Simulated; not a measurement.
Crystal: HfS2.

```
Hf S
1.0
     3.63966    0.00000    0.00000
    -1.81983    3.15204    0.00000
     0.00000    0.00000    6.05556
Hf S
1 2
Direct
  0.00000 0.00000 0.00000
  0.33333 0.66667 0.23605
  0.66667 0.33333 0.76395
```

The cell is a database's computed one.

Below is the output of the program for this cell. Logs are shortened: lines on timing, memory, paths and dates and some standing lists are left out, and cuts for length are marked.

```text
Warning: RAYON_NUM_THREADS=2 ignored (pool sized by the plan → 2); use --threads N
Engine: dft, x86_64-unknown-linux-gnu
Pseudopotentials: kind: paw
Pseudopotential: Hf, paw, valence charge 26, recommended cutoff 420 eV (normal), Hf.paw
Pseudopotential: S, paw, valence charge 6, recommended cutoff 420 eV (normal), S.paw
Functional definition: PBE
  parameter kappa = 0.804
  parameter beta = 0.06672455060314922
  exchange = pbe_x(kappa = kappa, mu = beta*pi^2/3)
  correlation = pbe_c(beta = beta)
Crystal: 3 atoms, lattice volume = 69.472 Å³
Basis set: ecut = 420 eV, 1317 PW (Γ), exchange–correlation on 50×50×90 points (8 copies of the dense FFT grid, shifted against one another)
Bands: 23, of which v1, the nominal top of the filled ones, is band 19 counted from 1 (18 counted from 0)
Symmetry: 12 space group operations
Space group: P-3m1 (ITA 164), of the structure as read, at distance tolerance 4.1e-5 Å
k-points: 40 of 320
Non-local potential: Hf, projectors of the file, l = 0: 3, l = 1: 2, l = 2: 2, l = 3: 3
Non-local potential: S, projectors of the file, l = 0: 2, l = 1: 2, l = 2: 2
PAW form: soft (Blöchl's): semilocal exchange-correlation on the pseudo side does not see the compensation charge
PAW one-centre angular grid: Hf, 590 points (default); XC on 64 Gauss nodes
PAW one-centre angular grid: S, 110 points (default); XC on 64 Gauss nodes
Initial density: superposition of atomic densities (neutral atoms: chi_scale 0, normalization atom), corrected by the library's trained network
Initial wavefunctions: pseudopotential atomic-orbital guess
Functional: x = pbe(κ = 0.804, μ = 0.2195149727645171), c = pbe(β = 0.06672455060314922)
SCF iter   1: F=—  HF=-17530.187256 eV  |F-HF|=—  |Δ(HF+E_count)|=         —  Δρ=1.36e-3  dr2=6.39e-4  ethr=1.77e-3  ⟨swp⟩=6.0  Hψ=3975  notcnv=0
preconditioner: auto → Resta (q_TF=auto, 2.467 Å⁻¹)  ε∞=5.3  [insulator: Δε(μ)=1.197 eV  Ē_g=11.728 eV  σ=0.011 eV  W_gap=1.00  n_scr=22 (ndim 8)  ℏωp=24.4 eV  f_vac=0.109  D(μ)=0.00/eV (n_scr^D=0)  ε∞_Penn≈5.3]
SCF iter   2: F=—  HF=-17530.186719 eV  |F-HF|=—  |Δ(HF+E_count)|=   5.38e-4  Δρ=8.14e-4  dr2=2.62e-4  ethr=1.68e-6  ⟨swp⟩=2.9  Hψ=2206  notcnv=0
SCF iter   3: F=—  HF=-17530.187078 eV  |F-HF|=—  |Δ(HF+E_count)|=   3.60e-4  Δρ=1.73e-4  dr2=5.16e-5  ethr=6.89e-7  ⟨swp⟩=2.0  Hψ=1677  notcnv=0
SCF iter   4: F=—  HF=-17530.187034 eV  |F-HF|=—  |Δ(HF+E_count)|=   4.37e-5  Δρ=1.07e-4  dr2=2.05e-5  ethr=1.36e-7  ⟨swp⟩=2.9  Hψ=1954  notcnv=0
SCF iter   5: F=—  HF=-17530.187040 eV  |F-HF|=—  |Δ(HF+E_count)|=   5.87e-6  Δρ=7.43e-5  dr2=6.88e-6  ethr=5.40e-8  ⟨swp⟩=2.0  Hψ=1490  notcnv=0
SCF iter   6: F=—  HF=-17530.187041 eV  |F-HF|=—  |Δ(HF+E_count)|=   3.10e-7  Δρ=2.14e-5  dr2=4.99e-7  ethr=1.81e-8  ⟨swp⟩=2.0  Hψ=1495  notcnv=0
SCF iter   7: F=-17530.187041 eV  HF=-17530.187041 eV  |F-HF|=1.08e-9  |Δ(HF+E_count)|=   6.91e-7  Δρ=7.24e-6  dr2=7.13e-8  ethr=2.63e-10  ⟨swp⟩=3.1  Hψ=3900  notcnv=0
SCF 1 converged in 7 iterations: F = -17530.187041 eV  dr2 = 7.13e-8
  greatest PAW one-centre occupation: 0.999 electrons in one spin orbital (limit 2), on the Hf atom at site 0 (counted from 0), in its partial waves of l = 0
SCF converged after 7 iterations
Free energy (F): -17530.187041 eV
Harris-Foulkes:  -17530.187041 eV  (|F-HF|=1.08e-9)
Internal energy: -17530.187041 eV  (E = F + TS)
E sigma→0 (E₀):  -17530.187041 eV
Fermi energy:    9.020424 eV
--- Per-component energies (eV) ---
  E_band       = -229.907031
  E_kinetic    = 634.544619
  E_local      = -8468.096239  (includes V_loc(G=0)·N_el)
  E_nonlocal   = -1186.848114
  E_hartree    = 3908.111677
  E_xc         = -494.159271
  E_vxc        = -440.856697  (∫ρ·V_xc dr)
  E_paw        = -8127.435282  (= ΣΔE_a)
  E_vpaw       = 1415.139283  (= ΣTr[D̂ρ^β])
  E_aug_tail   = 0.000002  (compensation charges beyond the density's cutoff)
  E_ewald      = -3796.304433
  E_smearing   = -0.000000  (= −TS)
  E_closure    = 0.000000  (closes the sum)
  Σ components = -17530.187041   (vs F -17530.187041, Δ=0.00e0)
--- Forces (eV/Å), atoms counted from 1 ---
  atom   1  Hf     0.00000000     0.00000000     0.00000000
  atom   2  S     -0.00000000    -0.00000000     0.21612647
  atom   3  S      0.00000000     0.00000000    -0.21612647
  max |Σ_I F_I| component: 2.63e-30 eV/Å
--- Stress (GPa, compression-positive) ---
        1.580146       0.000000       0.000000
        0.000000       1.580146       0.000000
        0.000000       0.000000       2.419719
  P = ⅓ Tr σ = 1.8600 GPa (18.600 kbar)
--- Band table (eV; the first three rows and the last of 40) ---
  k-point 0: bands = ["-53.5234", "-22.2125", "-22.0987", "-22.0987", "-4.5860", "-3.6509", "-3.4814", "-3.4621", "-3.4621", "-3.4545", "-3.4545", "-3.4400", "-2.7397", "3.8715", "5.6558", "5.6558", "8.3617", "8.3850", "8.3850", "10.4402", "10.4402", "11.1242", "13.9357"]
  k-point 1: bands = ["-53.5234", "-22.2126", "-22.0987", "-22.0987", "-4.5372", "-3.6652", "-3.4814", "-3.4621", "-3.4621", "-3.4545", "-3.4545", "-3.4400", "-2.8162", "4.1195", "5.6646", "5.6646", "7.8465", "8.3541", "8.3541", "10.4299", "10.4299", "11.2552", "14.0991"]
  k-point 2: bands = ["-53.5234", "-22.2127", "-22.0987", "-22.0987", "-4.4454", "-3.6991", "-3.4814", "-3.4622", "-3.4622", "-3.4545", "-3.4545", "-3.4400", "-2.9394", "4.6450", "5.6790", "5.6790", "6.9994", "8.3047", "8.3047", "10.4132", "10.4132", "11.3659", "14.2774"]
  k-point 39: bands = ["-53.5165", "-22.2540", "-22.2020", "-22.1711", "-3.5758", "-3.5422", "-3.4704", "-3.4656", "-3.4641", "-3.4601", "-3.4454", "-3.0514", "-2.8452", "4.2768", "4.8782", "5.3373", "6.2535", "6.5710", "6.9023", "10.9259", "11.9226", "12.1505", "14.1359"]
```

Question: Write the input and the command behind it.

Answer: Single point with PBE, no spin polarisation. The files as run (others can give the same):

input.yaml
```yaml
crystal:
  lattice:
    - [3.63966418, 0.0, 0.0]
    - [-1.81983209, 3.1520416411, 0.0]
    - [0.0, 0.0, 6.05556247]
  atoms:
    - { symbol: Hf, position: [0.0, 0.0, 0.0] }
    - { symbol: S, position: [0.3333333333, 0.6666666667, 0.23604795] }
    - { symbol: S, position: [0.6666666667, 0.3333333333, 0.76395205] }
hamiltonian:
  xc: pbe
  pseudopotentials: { kind: paw }
kpoints:
  mp_grid: { grid: [8, 8, 5] }
scf:
  occupations: { method: gaussian, width: 0.011 }
output:
  forces: true
  stress: true
  eigenvalues: true
```

Potentials or basis: built-in PAW.
Run with:
```console
$ dft run input.yaml --threads 2 --pin off --max-ram 5632MiB --backend cpu --events-out ev --progress --plain --runs-dir out
```

Caveat: odd divisions of the mesh miss points on the zone boundary, where band edges often lie, so the gap on the mesh can be too wide; spin-orbit coupling is left out, which moves the levels of the heavy elements; this functional lacks dispersion, which binds the layers, so the pressure and a relaxed spacing across them are unreliable.

The PBE single point behind this (3 atoms in its input) took 8.5 s of wall time on 2 threads of Intel Xeon at 2.5 GHz (Skylake/Cascade Lake), with a peak memory of 0.38 GiB. The host was shared with other jobs. The program was a development build.
